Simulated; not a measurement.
**What FeNi3 must beat in the Fe–Ni system**

The calculation used DFT PBE, scalar-relativistic, plane waves, PAW. All cells share a 420 eV cutoff and Γ-centred k meshes spaced at most about 0.3 Å⁻¹ (about 0.25 or finer for metals, 2π included). Spin is collinear.

Energies over the elements count from the elements' standard structures at the same level, with no fitted energy shifts.

All energies are static (0 K, no zero-point motion). Another magnetic order may lie lower.

The table holds the lowest structure computed at each composition within 0.1 eV/atom of the hull, and the phase in question; other known phases may be missing.

| phase | form | source | x(Ni) | ΔE_f (eV/atom) |
| --- | --- | --- | --- | --- |
| Fe | element | - | 0.0000 | -0.002 |
| Fe3Ni | Cu3Au (L1_2) type, Pm-3m | Materials Project | 0.2500 | 0.050 |
| FeNi | CuAu (L1_0) type, P4/mmm | COD | 0.5000 | -0.068 |
| FeNi3 | Cu3Au (L1_2) type, Pm-3m | COD | 0.7500 | ? |
| Ni | element | - | 1.0000 | 0.000 |

The lowest database cell of Fe (-0.002) lies slightly below the reference, hence the non-zero entry.

Question: Below what formation energy would FeNi3 be stable against the other rows?

Answer: The lowest mixture at x = 0.7500 joins FeNi (x = 0.5000) and Ni (x = 1.0000). The lever rule gives a share t = (0.7500 − 0.5000)/(1.0000 − 0.5000) = 0.500 of the atoms in Ni, so the tie line stands at -0.068 + 0.500 × (0.000 − (-0.068)) = -0.034 eV/atom.

Question: Does it get there?

Answer: The cell (Cu3Au (L1_2) type, Pm-3m; a = 3.544 Å) has -0.090 eV/atom, 56 meV/atom below the line. So it is stable against the phases computed.
